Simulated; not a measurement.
# Li on a Zn site in ZnO

Computed with a plane-wave PAW code (scalar-relativistic, PAW set soft_2): PBE, collinear spin where a state has unpaired electrons to hold, 420 eV cutoff, k-mesh 2×2×2 shifted by half a step.

The relaxed host crystal (Kohn–Sham gap 0.74 eV over the whole zone):

```
Zn O
1.0
     3.27939    0.00000    0.00000
    -1.63969    2.84003    0.00000
     0.00000    0.00000    5.29318
Zn O
2 2
Cartesian
  1.6397 0.9467 2.6498
  0.0000 1.8934 0.0032
  1.6397 0.9467 4.6564
  0.0000 1.8934 2.0099
```

Supercell of 36 atoms, rows of the matrix [[-1,-2,-1],[-1,1,-1],[2,1,-1]] times the cell vectors; Li on a Zn site at (0.667, 0.333, 0.501) in fractions of the cell above. Atoms are relaxed at the host's cell; charged cells sit in a uniform background.

Task: How does the lattice relax around the defect, and where do the electrons go?

Result: Distances from the Li atom (Å), by shell of the perfect crystal:

| shell | perfect crystal | charge 0 | charge -1 |
| --- | --- | --- | --- |
| 4 O | 2.00 | 2.01 | 2.00 |
| 12 Zn | 3.27 (3.25 to 3.28) | 3.23 (3.20 to 3.25) | 3.23 (3.21 to 3.24) |
| 1 O | 3.29 | 3.31 | 3.31 |

| charge | moment of the cell (μB) | moment on Li (μB) | gap of the cell on the mesh (eV) | carriers |
| --- | --- | --- | --- | --- |
| 0 | 0.00 | 0.00 | 0.00 | in a band of the host or near its edge |
| -1 | 0.00 | 0.00 | 2.07 | none in the bands |

On this mesh the host's own supercell has a gap of 1.98 eV.

Task: What do these numbers say about the valence and the carriers?

Result: At charge 0 a carrier lies in a band of the host or at its edge (levels aligned by the semicore states), so it isn't shown to be bound to the defect (semilocal functionals spread carriers too far and can miss a bound one), and no level is taken from that state.

No formation energy is given, since the neutral cell holds a carrier in a band.

Caveats: at charge 0: bands were filled unevenly over the k points at some point of the run, net starting moment lost, the odd electron ends without a moment, so a state with one unpaired electron may lie lower; semilocal functionals make gaps too small, which shifts levels too; small supercell, so energies and levels can be off by tenths of an eV; the atoms kept the symmetry of the start, so a distorted state could lie lower.

Timing: 6 of the runs behind this took 1.9 to 61 s of wall time each (median 13 s), on 8 threads of Arm Neoverse V1. For example: PBE single point (36 atoms), 5.3 s; PBE cell relaxation (4 atoms), 7.3 s; PBE phonon run, 18 s; PBE relaxation (2 runs, 36 atoms), 21 to 61 s each. Launch command: `dft run input.yaml --threads 8 --pin off --max-ram 16384MiB --backend cpu --events-out ev --progress --plain --runs-dir out`. Each time covers all that its run computed. The machines were shared, so the times are rough. The program was a development build.
